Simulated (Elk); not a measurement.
# Doping NbRh through the nuclear charge of Rh

The nuclei carry fractional charges, and the cell as many electrons: an alchemical model of alloying.

The cell is held:

```
cell (Å)
  2.8420 0.0000 0.0000
  0.0000 2.8420 0.0000
  0.0000 0.0000 3.8090
atom  nuclear charge  fractional position
  1  41.00  0.0000 0.0000 0.0000
  2  45.00  0.5000 0.5000 0.5000
```

The cell is entry 2310202 of the Crystallography Open Database, unrelaxed.

Level of theory: DFT with PBEsol, scalar-relativistic, in Elk 11.2.3 (with local patches); a Γ-centred 11×11×8 k mesh, Fermi–Dirac smearing of 0.054 eV, R·Kmax = 7.5, lmax = 8, sphere radii Nb 2.48, Rh 2.48 bohr, no spin polarisation. all-electron APW+lo with Dirac cores.

Elk's basis wasn't converged run by run.

Atom 2 changes charge, and the electrons follow. A fractional atom takes the basis of the next heavier element. The Nb 3d5/2 level counts as depth below the Fermi level (valence top where gapped). N(EF) comes from the interpolated density of states, gaps from the mesh and a band path.

| charges | gap (eV) | N(EF), interpolated DOS (states/eV/atom) | sphere electrons − Z, atom 2 | interstitial electrons | Nb 3d5/2 (eV) |
| --- | --- | --- | --- | --- | --- |
| 44.60 (Ru–Rh) | 0.00 | 1.00 | ? | 3.155 | 191.43 |
| 44.95 (Ru–Rh) | 0.00 | 0.86 | -1.099 | 3.121 | 191.50 |
| 45.00 (Rh) | 0.00 | 0.85 | -1.093 | 3.116 | 191.51 |
| 45.20 (Rh–Pd) | 0.00 | 0.82 | -1.066 | 3.094 | 191.54 |
| host + 0.20 e on a uniform background | 0.00 | 0.82 | -1.029 | 3.178 | 191.48 |

Problem. Give the missing entry: row "44.60 (Ru–Rh)", column "sphere electrons − Z, atom 2".

Solution. -1.146.

Problem. One more run of the series gave gap (eV) = 0.00, N(EF), interpolated DOS (states/eV/atom) = 0.83, sphere electrons − Z, atom 2 = -1.079, interstitial electrons = 3.105, Nb 3d5/2 (eV) = 191.52. Which charges did it have?

Solution. 45.10 (Rh–Pd). This is the case that was computed; others weren't tested.

Problem. Test the rigid-band picture on the row 44.95 (Ru–Rh).

Solution. It removes 0.05 electrons a cell. With a mean N(EF) of 1.71 states/eV a cell, rigid bands would move the Fermi level by -0.03 eV. The Nb 3d5/2 level deepens by -0.01 eV. The two needn't agree, since the added charge also shifts the potential at the watched atom.

Time and hardware: 6 timed runs behind this (inputs of 2 atoms) needed 38 to 43 s of wall time each (median 42 s), on one thread of Intel Xeon Platinum 8259CL (Skylake/Cascade Lake). Launch command: `OMP_NUM_THREADS=1 elk`. The machines were shared, so the times are rough.
